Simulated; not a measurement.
**TiS3: relaxation of cell and atoms with revPBE+D3(BJ)**

The system is TiS3.

```xyz
8
Lattice="4.9476 0.0000 0.0000 0.0000 3.3787 0.0000 -1.1595 0.0000 8.6707" Properties=species:S:1:pos:R:3 pbc="T T T"
Ti    2.5422    2.5340    7.3614
Ti    1.2459    0.8447    1.3093
S     0.1735    2.5340    2.8353
S     3.6146    0.8447    5.8354
S     0.0870    2.5340    8.2250
S     3.7011    0.8447    0.4457
S     2.2896    2.5340    2.8058
S     1.4985    0.8447    5.8649
```

- Program: an electronic-structure code
- Task: relaxation of cell and atoms
- Functional: revPBE
- Dispersion: D3(BJ)
- Potentials or basis: built-in PAW
- Cutoff: 420 eV (not typed: the program's choice for these potentials)
- k mesh: 6 × 8 × 3
- Occupations: fermi-dirac, width 0.05 eV
- Spin: no spin polarisation

| Item | Value |
| --- | --- |
| Relaxed volume | 17.09 Å³/atom |
| Relaxed cell | a = 4.848 Å, b = 3.349 Å, c = 8.490 Å, α = 90.00°, β = 97.47°, γ = 90.00° |
| Space group after relaxing (to 0.05 Å) | P2_1/m (No. 11) |
| Energy gained by relaxing | 18.2 meV/atom |
| Ionic steps | 7 |
| Pressure after relaxing | 0.0 GPa |

Forces in eV/Å, atoms in the order of the input:
```
Ti   0.000  0.000  0.000
Ti   0.000  0.000  0.000
S   -0.001  0.000  0.000
S    0.001  0.000  0.000
S   -0.001  0.000  0.002
S    0.001  0.000 -0.002
S    0.001  0.000 -0.001
S   -0.001  0.000  0.001
```

The path:
```csv
step,energy change (eV),largest force (eV/Å),volume (Å³)
1,0.0000,1.0111,144.94
2,-0.0236,0.7301,133.11
3,-0.1079,0.3795,135.84
4,-0.1427,0.1718,137.12
5,-0.1462,0.0197,136.67
6,-0.1463,0.0022,136.68
7,-0.1456,0.0021,136.68
```

Final structure:
```
Ti S
1.0
     4.84770    0.00000    0.00948
     0.00000    3.34936    0.00000
    -1.11951    0.00000    8.41598
Ti S
2 6
Direct
  0.71442 0.75000 0.84163
  0.28558 0.25000 0.15837
  0.12216 0.75000 0.33992
  0.87784 0.25000 0.66008
  0.23696 0.75000 0.94662
  0.76304 0.25000 0.05338
  0.54341 0.75000 0.32940
  0.45659 0.25000 0.67060
```

Wall time 16 s on 4 threads of Intel(R) Xeon(R) Platinum 8559C (Emerald Rapids), with other jobs on the host, peak memory 0.65 GiB.

Caveat: the plane-wave basis is chosen anew once the cell has moved, so the energies of steps on either side of that aren't comparable; the PAW data sets come from PBE, with cores solved anew for the run's functional, which leaves a small shift of forces and pressure.
